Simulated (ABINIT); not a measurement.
Runs of ABINIT 10.8.3 (patched build) on ZrPbO3. Symmetry: Pm-3m, No. 221, cubic system. Conventional cell: a = 4.209 Å, b = 4.209 Å, c = 4.209 Å, α = 90.00°, β = 90.00°, γ = 90.00°. Pb (site symmetry m-3m) is surrounded by 12 O at 2.98 Å. Zr (site symmetry m-3m) has 6 O at 2.10 Å as nearest neighbours. Around O (site symmetry 4/mmm) lie 2 Zr at 2.10 Å. The cell is a database's computed one.

```csv
task,level,potentials or basis,cutoff (eV),fine-grid cutoff,gap on the mesh (eV),pressure (GPa)
band structure,r2SCAN,JTH PAW PBE v2.0,762,1360.57 eV,(b),-6.3
band structure,PBEsol,JTH PAW PBE v2.0,626,1224.51 eV,2.18,-7.7
band structure,LDA,JTH PAW LDA v2.0,626,1224.51 eV,(c),-11.5
single point,PBEsol,PseudoDojo NC SR PBEsol v0.4.1 standard,1143,-,(a),-7.5
```

Alike in all rows: no spin polarisation; cell as given; k mesh 6 × 6 × 6; smearing fermi-dirac 0.05 eV.

Question: Estimate the missing entries.

Answer: (a) 2.20; (b) 2.74; (c) 2.16.

Caveats: spin-orbit coupling is left out, which as a rule narrows the gap of such compounds by several tenths of an eV; the PAW data sets were made with another functional, which shifts forces and pressure a little (some runs).

A k mesh can miss the band edges, and the runs leave out spin-orbit coupling on Pb, Zr.

Wall-clock times with 5 atoms in the input: PBEsol single point, 2.6 min; LDA band structure, 3.4 min; PBEsol band structure, 4.9 min; r2SCAN band structure, 18 min. They ran on one thread of AMD EPYC 7R43 (Zen 3) or Arm Neoverse V1. Launch command: `abinit run.abi > log 2>&1`. Each time covers all that its run computed. The hosts were shared with other jobs, which can slow a run.
